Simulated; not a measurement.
A sound run on CrNi (R-3m), volume scaled by 0.72, no spin polarisation (DFT, r2SCAN, PAW with the program's default frozen-core files, scalar-relativistic):

```yaml
crystal:
  lattice:
    - [1.1154151832, 0.6439852563, 3.717596625]
    - [-1.1154151832, 0.6439852563, 3.717596625]
    - [0.0, -1.2879705126, 3.717596625]
  atoms:
    - { symbol: Cr, position: [0.0, 0.0, 0.0] }
    - { symbol: Ni, position: [0.5, 0.5, 0.5] }
kpoints:
  mp_grid: { grid: [15, 15, 15] }
scf:
  occupations: { method: fermi_dirac, width: 0.05 }
  lower_state_search: "off"
hamiltonian:
  xc: r2scan
  pseudopotentials: { kind: paw }
output:
  forces: true
  stress: true
  eigenvalues: true
```

It converged in 10 iterations. The run has no spin polarisation. Pressure 150.14 GPa.

The input is then changed, output keys apart:

```diff
-  mp_grid: { grid: [15, 15, 15] }
+  mp_grid: { grid: [15, 15, 15], shift: [0.5, 0.5, 0.5] }
-  xc: r2scan
+  xc: pbesol
```

Task: What happens?

Result: Self-consistency was reached. Free energy -9151.9989 eV against -9225.2842 eV (not comparable, since the functional, the files or the filling changed), cell moment 0.00 μB, pressure 144.27 GPa.
```
basis.fft_grid_basis auto: the FFT boxes are laid along the combinations [[1, 0, -1], [0, 1, -1], [0, 0, 1]] of the cell's own vectors, 2.231, 2.231 and 3.934 Å long. The dense box has 15×15×27 points. Along the cell's own vectors, as sized, it would have 27×27×27, 3.24 times as many. Of the 12 symmetry operations that the crystal satisfies within crystal.symmetry.tolerance (time reversal apart; o …
Engine: dft
Pseudopotentials: kind: paw
Pseudopotential: Cr, paw, valence charge 14, recommended cutoff 420 eV (normal), Cr.paw
Pseudopotential: Ni, paw, valence charge 18, recommended cutoff 420 eV (normal), Ni.paw
Functional definition: PBEsol
  exchange = pbesol_x
  correlation = pbesol_c
Crystal: 2 atoms, lattice volume = 16.022 Å³
Basis set: ecut = 420 eV, 325 PW (Γ), FFT grids on a1−a3, a2−a3, a3, exchange–correlation on 30×30×54 points (8 copies of the dense FFT grid, shifted against one another)
Bands: 20, of which v1, the nominal top of the filled ones, is band 16 counted from 1 (15 counted from 0)
Symmetry: 12 space group operations
Space group: R-3m (ITA 166), of the structure as read, at distance tolerance 2.5e-5 Å
k-points: 344 of 3375
Non-local potential: Cr, projectors of the file, l = 0: 3, l = 1: 2, l = 2: 3, l = 3: 1
Non-local potential: Ni, projectors of the file, l = 0: 3, l = 1: 2, l = 2: 3, l = 3: 1
PAW form: soft (Blöchl's): semilocal exchange-correlation on the pseudo side does not see the compensation charge
PAW frozen core: Cr, regenerated for the run's functional, and the local potential with it (the file was generated under x = pbe(κ = 0.804, μ = 0.2195149727645171), c = pbe(β = 0.06672455060314922))
[...]
  E_smearing   = -0.018693  (= −TS)
  E_closure    = 0.000000  (closes the sum)
  Σ components = -9151.998902   (vs F -9151.998902, Δ=0.00e0)
--- Forces (eV/Å), atoms counted from 1 ---
  atom   1  Cr    -0.00000000    -0.00000000     0.00000000
  atom   2  Ni     0.00000000     0.00000000    -0.00000000
  max |Σ_I F_I| component: 6.53e-29 eV/Å
--- Stress (GPa, compression-positive) ---
      141.714702       0.000000      -0.000000
        0.000000     141.714702      -0.000000
       -0.000000      -0.000000     149.372027
  P = ⅓ Tr σ = 144.2671 GPa (1442.671 kbar)
--- Band table (eV; the first three rows and the last of 344) ---
  k-point 0: bands = ["-76.3286", "-43.8822", "-37.1052", "-36.4889", "-36.4889", "-15.4387", "-14.0309", "-14.0309", "17.1518", "21.2192", "24.4028", "24.4028", "24.9657", "25.3288", "25.3288", "27.6476", "27.6476", "27.7013", "30.3074", "30.3074"]
  k-point 1: bands = ["-76.3246", "-43.8599", "-37.1009", "-36.5124", "-36.4944", "-15.4242", "-14.1331", "-14.0531", "17.3846", "21.3863", "24.2977", "24.5081", "25.0275", "25.1288", "25.3743", "27.1186", "27.6622", "27.7708", "30.2200", "30.9075"]
  k-point 2: bands = ["-76.3134", "-43.7962", "-37.0895", "-36.5788", "-36.5101", "-15.3813", "-14.4187", "-14.1153", "18.0187", "21.8374", "23.9939", "24.5534", "24.8073", "25.2723", "25.4576", "26.4404", "27.3402", "28.1511", "30.0221", "32.1242"]
  k-point 343: bands = ["-76.3283", "-43.8964", "-37.0759", "-36.4889", "-36.4889", "-15.4946", "-14.0325", "-14.0325", "19.0805", "21.0976", "23.7216", "24.5780", "24.5780", "25.0014", "25.9989", "25.9989", "27.0134", "27.0134", "29.8120", "29.8120"]
```

Time and hardware: of two timed runs behind this (inputs of 2 atoms), the shorter took 3.9 s of wall time and the longer 10 s, on one thread of Intel Xeon Platinum 8559C (Emerald Rapids). Launch command: `dft run input.yaml --threads 1 --pin off --max-ram 3072MiB --backend cpu --events-out ev --progress --plain --runs-dir out`. The hosts were shared, and the program was a development build.
